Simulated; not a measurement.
Energy against total moment in Sc3CoC4

Sc3CoC4 is taken as a measured crystal structure (space group Immm), 8 atoms in the cell. Source: COD entry 2300713; it may be a high-temperature, high-pressure or metastable form.

```
Sc Co C
1.0
    -1.69150    2.18500    5.99100
     1.69150   -2.18500    5.99100
     1.69150    2.18500   -5.99100
Sc Co C
3 1 4
Direct
  0.00000 0.50000 0.50000
  0.68806 0.68806 0.00000
  0.31194 0.31194 0.00000
  0.50000 0.00000 0.50000
  0.04137 0.87507 0.16630
  0.70877 0.87507 0.83370
  0.95863 0.12493 0.83370
  0.29123 0.12493 0.16630
```

Numbers behind element symbols give the atom's place in this list.

Theory: DFT, PBE, PAW, plane waves, scalar-relativistic.

```
Plane-wave cutoff : 420 eV
k-point mesh      : 4×5×7 (Γ-centred)
Occupations       : Fermi–Dirac smearing, 0.1 eV
```

Site moments are integrals over atomic spheres and don't add up to the total.

For a metal this mesh leaves errors of several meV/atom. The mesh has less symmetry than the lattice, which lowers the symmetry of the run.

Each run fixes N↑ − N↓ and starts with that moment spread in parallel over the Co atoms; no search for lower states follows. F is the free energy per cell, and F(lowest) that of the lowest run, the runs with a free moment included. Each row is one local solution, which need not be the lowest state at that M. The run at M = 0 starts without moments and gives the spin-unpolarised solution. The cell holds one magnetic atom, so only parallel order fits; orders in a larger cell may lie lower.

The run at M = 0.90 μB took 24 s on 2 threads of Arm Neoverse V1 (shared host), peak memory 0.64 GiB.

```tsv
fixed M (μB/cell)	F − F(lowest) (meV/cell)	moments of Co4 (μB)
0.00	0	0.00
0.22	4	0.11
0.45	19	0.23
0.67	42	0.35
0.90	78	0.46
1.12	?	?
1.35	183	0.68
1.57	?	?
1.80	335	0.89
```

Task: Fill in the row for M = 1.12 μB.

Result: 123 meV; moments Co4 0.57 μB.

Task: Fill in the row for M = 1.57 μB.

Result: 252 meV; moments Co4 0.78 μB.

With the constraint released: “usual moment, free total moment [Co4 3.00 μB]” ends at 0.00 μB, 0 meV; “usual moment scaled by 0.1, free total moment [Co4 0.30 μB]” ends at 0.00 μB, 0 meV.
